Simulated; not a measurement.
## Electric field gradients in Cs2Hg3I8

The cell is a computed structure from the Materials Project (it need not be an observed phase), atoms as given.

```
Cs Hg I
1.0
     7.49393    0.00000    0.00000
     2.59452    7.45124    0.00000
     3.74544    0.01251   11.18084
Cs Hg I
2 3 8
Direct
  0.09854 0.45539 0.26607
  0.36470 0.45135 0.73506
  0.01780 0.99191 0.99906
  0.67823 0.08262 0.38430
  0.06389 0.08319 0.61469
  0.35587 0.72087 0.99876
  0.93003 0.35505 0.00112
  0.08731 0.94873 0.38720
  0.47534 0.94429 0.61121
  0.53606 0.45040 0.38654
  0.92174 0.45113 0.61641
  0.87263 0.90181 0.80843
  0.68384 0.89925 0.19114
```

Atoms are numbered from 1 in the order listed; like atoms form one site, named after its first atom.

All values are calculated (DFT, r2SCAN, plane waves and PAW, scalar-relativistic, 500 eV cutoff, Γ-centred 4×4×3 k-points, Fermi–Dirac smearing 0.02 eV), not measured.

C_Q = eQV_zz/h, which is 24.18 MHz for Q = 1 b and V_zz = 10²¹ V/m²; η = (V_xx − V_yy)/V_zz. ν_Q = 3|C_Q|/[2I(2I − 1)].

¹³³Cs: I = 7/2, Q = -3.430 mb; 201Hg: I = 3/2, Q = 387.0 mb; ¹²⁷I: I = 5/2, Q = -688.2 mb. Nuclear quadrupole moments: year-2017 set (Pyykkö).

| site | atoms (order as listed) | first shell | C_Q (MHz) | η | ν_Q (MHz) |
| --- | --- | --- | --- | --- | --- |
| Cs1 | 1 | 8 I at 3.92–4.25 Å | -0.370 | 0.27 | 0.026 |
| Cs2 | 2 | 8 I at 3.90–4.25 Å | -0.385 | 0.24 | 0.027 |
| Hg3 | 3 | 4 I at 2.72–3.03 Å | -263 | 0.56 | 131 |
| Hg4 | 4 | 4 I at 2.74–2.92 Å | -144 | 0.64 | 71.8 |
| Hg5 | 5 | 4 I at 2.74–2.92 Å | -138 | 0.70 | 68.9 |
| I6 | 6 | 1 Hg at 2.72 Å | -1014 | 0.03 | 152 |
| I7 | 7 | 1 Hg at 2.72 Å | -1013 | 0.00 | 152 |
| I8 | 8 | 2 Hg at 2.91–2.92 Å, angle 103° | 591 | 0.57 | 88.6 |
| I9 | 9 | 2 Hg at 2.90–2.92 Å, angle 102° | 595 | 0.55 | 89.3 |
| I10 | 10 | 1 Hg at 2.74 Å | -964 | 0.07 | 145 |
| I11 | 11 | 1 Hg at 2.74 Å | -963 | 0.07 | 144 |
| I12 | 12 | 2 Hg at 2.81–3.02 Å, angle 99° | 632 | 0.99 | 94.8 |
| I13 | 13 | 2 Hg at 2.81–3.03 Å, angle 99° | -645 | 0.96 | 96.7 |

At I6, I7, I10 and I11 V_zz points along its bond to Hg (within 1°) in each case. At I8 and I9 V_zz stands upright on the plane of its two bonds (within 1°) in each case.

Spin–orbit coupling is left out, which by the program's warning shifts gradients at and beside heavy atoms such as Hg by some per cent, and by up to a factor of two. With these PAW files V_zz is typically within 2 to 3 % of all-electron values, but misses above 10 % occur on I. Where η is near 1 the sign of V_zz means little.

The run took 14 min of wall time (14 min of CPU time) and 2.5 GiB at its peak, on 1 thread of Intel Xeon Processor @ 2.50GHz (Skylake/Cascade Lake) (x86_64; 62 cores open to the job, memory cap 3.0 GiB, no GPU), a shared host with a load of 0.9 a core.
